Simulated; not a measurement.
The system is MnBr2.

```xyz
3
Lattice="3.8200 0.0000 0.0000 -1.9100 3.3082 0.0000 0.0000 0.0000 6.1900" Properties=species:S:1:pos:R:3 pbc="T T T"
Br    1.9100    1.1027    4.6425
Br    0.0000    2.2055    1.5475
Mn    0.0000    0.0000    0.0000
```

Base run:

| Item | Value |
| --- | --- |
| Program | unnamed code |
| Functional | PBE |
| Potentials or basis | built-in PAW |
| Cutoff | 420 eV (not typed: the program's choice for these potentials) |
| k mesh | 7 × 7 × 4 |
| Occupations | fermi-dirac, width 0.05 eV |
| Spin | collinear spin, ferromagnetic start |
| Starting moments | [0.0, 0.0, 5.0] μB |
| Fixed moment | 5 μB |

Its results: pressure 1.2 GPa; site moments Br +0.11; Mn +4.42 μB; largest force 0.221 eV/Å.

Question: The run is repeated on the same cell with these changes: fixed moment from 5 μB to 8 μB; moments at the start from [0.0, 0.0, 5.0] to [0.0, 0.0, 8.0]. What comes out?

Answer: Pressure 15.9 GPa; site moments Br +0.79; Mn +4.85 μB; largest force 2.198 eV/Å.

Caveats: the cell's inner coordinates are idealised or old, which leaves forces on the atoms; this functional lacks dispersion, which binds the layers, so the pressure and a relaxed spacing across them are unreliable; the total moment is fixed, so each spin has its own Fermi level; the thresholds are loose for stress.

Time and hardware: of two timed runs behind this (PBE single point; inputs of 3 atoms), the shorter took 3.2 s of wall time and the longer 3.5 s, on 2 threads of Arm Neoverse V2. Launch command: `dft run input.yaml --threads 2 --pin off --max-ram 5632MiB --backend cpu --events-out ev --progress --plain --runs-dir out`. The hosts were shared, so the times are rough. The program was a development build.
